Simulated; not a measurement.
SrH3Pd, space group Pm-3m, a charge-density difference against the sublattices

Program: the program's Python interface.

Notebook, run cell by cell (the value of a cell's last expression is shown):

In [1]:
```python
import warnings

import dft
import numpy as np
```

In [2]:
```python
vectors0 = np.array([
    [3.828193, 0.0, 0.0],
    [0.0, 3.828193, 0.0],
    [0.0, 0.0, 3.828193],
])
sites = [
    ("Sr", (0.5, 0.5, 0.5)),
    ("H", (0.5, 0.0, 0.0)),
    ("H", (0.0, 0.5, 0.0)),
    ("H", (0.0, 0.0, 0.5)),
    ("Pd", (0.0, 0.0, 0.0)),
]
```

In [3]:
```python
def on_lattice(cell):
    crystal = dft.Crystal(lattice=dft.Lattice.of(cell))
    for symbol, position in sites:
        crystal = crystal.atom(symbol, position)
    return crystal
```

In [4]:
```python
warnings.simplefilter("ignore", dft.DeckWarning)
```

In [5]:
```python
# one cutoff and one grid for all runs, so that the fields can be subtracted
def solve(crystal):
    return (
        crystal.calculation()
        .occupations("methfessel_paxton", width=0.15)
        .functional("pbesol")
        .basis(460, grid_basis="typed")
        .kpoints(6, 6, 6)
        .density()  # keep the density on its grid
        .run(threads=1)
    )
```

In [6]:
```python
whole = solve(on_lattice(vectors0))
difference = whole.density().channels[0].density_e_per_ang3.copy()
binding = whole.report["free_energy_ev"]
for element in ["Sr", "H", "Pd"]:
    part = dft.Crystal(lattice=dft.Lattice.of(vectors0))
    for symbol, position in sites:
        if symbol == element:
            part = part.atom(symbol, position)
    alone = solve(part)
    difference -= alone.density().channels[0].density_e_per_ang3
    binding -= alone.report["free_energy_ev"]
    print(f"{element} sublattice: {alone.report['n_electrons']:g} electrons, {alone.report['n_iterations']} iterations")

voxel = abs(np.linalg.det(vectors0)) / difference.size
print(f"energy of the crystal less its unpolarised sublattices: {binding / len(sites):.4f} eV/atom")
print(f"net charge of the difference {difference.sum() * voxel:.5f} e, charge moved {0.5 * np.abs(difference).sum() * voxel:.3f} e")
print(f"extremes {difference.min():.4f} and {difference.max():.4f} e/A^3")
for (symbol, position) in sites:
    index = tuple(int(round(p * n)) % n for p, n in zip(position, difference.shape))
    print(f"  change of the pseudo-density at the grid point nearest {symbol}: {difference[index]:+.4f} e/A^3")
```
```text
Sr sublattice: 10 electrons, 5 iterations
H sublattice: 3 electrons, 5 iterations
Pd sublattice: 18 electrons, 6 iterations
energy of the crystal less its unpolarised sublattices: -2.8708 eV/atom
net charge of the difference -0.00000 e, charge moved 0.711 e
extremes -0.1946 and 0.4227 e/A^3
  change of the pseudo-density at the grid point nearest Sr: -0.0387 e/A^3
  change of the pseudo-density at the grid point nearest H: +0.4227 e/A^3
  change of the pseudo-density at the grid point nearest H: +0.4227 e/A^3
  change of the pseudo-density at the grid point nearest H: +0.4227 e/A^3
  change of the pseudo-density at the grid point nearest Pd: +0.0391 e/A^3
```

Reading the output:
- No spin polarisation was allowed.
- For a metal this k-point mesh is coarse: on a finer one energies can move by several to tens of meV an atom and pressures by half a GPa or more, differences at one mesh by less.
- The fields are valence quantities on the plane-wave grid; their values near the nuclei depend on the potentials.
- The structure comes from a database of computed cells and needn't be a stable or known phase.
- Charge moved counts every rearrangement, bonding and polarisation too, and is no transfer between atoms; the bare sublattices are artificial references. Values near the nuclei depend on the potentials.
- It ran for 4 s on 1 thread of Arm Neoverse V1, on a shared host, peak memory 0.37 GiB.

(Lines on the test bed's own set-up are left out of the output.)
